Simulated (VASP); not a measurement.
A run of VASP 6.6.1:

File INCAR:

```
SYSTEM = TiSi
  ALGO = Fast
  EDIFF = 1E-6
  ENCUT = 520
  GGA = PE
  ISIF = 2
  ISMEAR = 0
  LASPH = .True.
  LCHARG = .True.
  LELF = .True.
  LREAL = .False.
  LVHAR = .True.
  LWAVE = .False.
  NBANDS = 42
  NELM = 100
  PREC = Accurate
  SIGMA = 0.1
```

KPOINTS

```
k-points
0
Gamma
  4 6 4
  0 0 0
```

The input POSCAR:

```
TiSi
1.0
    6.5122308700      0.0000000000      0.0000000000
    0.0000000000      3.6317415200      0.0000000000
    0.0000000000      0.0000000000      4.9934835400
Ti Si
4 4
Direct
    0.6756838600      0.2500000000      0.3717841800
    0.3243161700      0.7500000000      0.6282157900
    0.8243161400      0.7500000000      0.8717842100
    0.1756838300      0.2500000000      0.1282158000
    0.5439299900      0.2500000000      0.8553978800
    0.4560700100      0.7500000000      0.1446021100
    0.9560700100      0.7500000000      0.3553978800
    0.0439299900      0.2500000000      0.6446021200
```

Potentials or basis: VASP PAW PBE potentials, release 64 (Ti_sv, Si).

Run with:

```bash
$ cat potpaw_PBE.64/Ti_sv/POTCAR potpaw_PBE.64/Si/POTCAR > POTCAR
$ mpirun -np 1 vasp_std > vasp.out
```

Hardware: 1 thread of Intel(R) Xeon(R) 6975P-C (Granite Rapids) (shared host).

Question: How long does it take, and how much memory?

Answer: It took 4.3 min on 1 thread of Intel(R) Xeon(R) 6975P-C (Granite Rapids) (shared host), peak memory 0.31 GiB. Counts: scf iterations 52, k points 36.
